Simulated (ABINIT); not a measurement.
Runs of ABINIT 10.8.3 (patched build) on PbF2 (Fluorocronite). Symmetry: Fm-3m, No. 225, cubic system. The conventional cell has a = 5.927 Å, b = 5.927 Å, c = 5.927 Å, α = 90.00°, β = 90.00°, γ = 90.00°. Pb (site symmetry m-3m) is surrounded by 8 F at 2.57 Å. F (site symmetry -43m) is surrounded by 4 Pb at 2.57 Å. 

| task | level | potentials or basis | cell | cutoff (eV) | smearing | bands in the sums | one-shot functional | cutoff smearing ecutsm (Ha) | gap on the mesh (eV) | pressure (GPa) |
| --- | --- | --- | --- | --- | --- | --- | --- | --- | --- | --- |
| single point | LDA | PseudoDojo NC SR LDA v0.4.1 standard | cell relaxed | 1143 | fermi-dirac 0.05 eV | - | - | - | 4.28 | 0.0 |
| one-shot levels of the hybrid HSE06 | LDA | PseudoDojo NC SR LDA v0.4 stringent | as given | 980 | fixed | 26 | HSE06 | - | 4.30 | - |
| single point | LDA | PseudoDojo NC SR LDA v0.4 stringent | as given | 980 | fermi-dirac 0.05 eV | - | - | - | 4.30 | -6.2 |
| single point | PBE | PseudoDojo NC SR PBE v0.4.1 standard | as given | 952 | fermi-dirac 0.05 eV | - | - | - | (a) | - |
| one-shot levels of the hybrid PBE0 | LDA | PseudoDojo NC SR LDA v0.4.1 standard | cell relaxed at zero pressure by an earlier run | 1143 | fixed | 22 | PBE0 | 0.5 | 4.28 | - |

Alike in all rows: no spin polarisation; k mesh 6 × 6 × 6.

**Question.** Fill in the values left out.

**Answer.** (a) 4.45.

Caveats: spin-orbit coupling is left out, which as a rule narrows the gap of such compounds by several tenths of an eV; Libxc's HSE differs a little from that of other programs (some runs); this build's HSE levels may be imprecise (some runs); the cutoff is short for stress, so the pressure is rough (some runs).

A k mesh can miss the band edges, and the runs leave out spin-orbit coupling on Pb.

The runs don't all hold the same shells in valence.

Time and hardware: 5 timed runs behind this (inputs of 3 atoms) took 13 s to 12 min of wall time each (median 32 s), on 1 to 4 threads or MPI ranks of Arm Neoverse V2 or Intel Xeon 6975P-C (Granite Rapids). Of these: LDA single point (2 runs), 13 to 32 s each on 1 to 4 threads or MPI ranks; PBE single point, 26 s on one thread. Launch command of the longest: `abinit run.abi > log 2>&1`. This isn't a like-for-like benchmark. The hosts were shared with other jobs, which can slow a run.
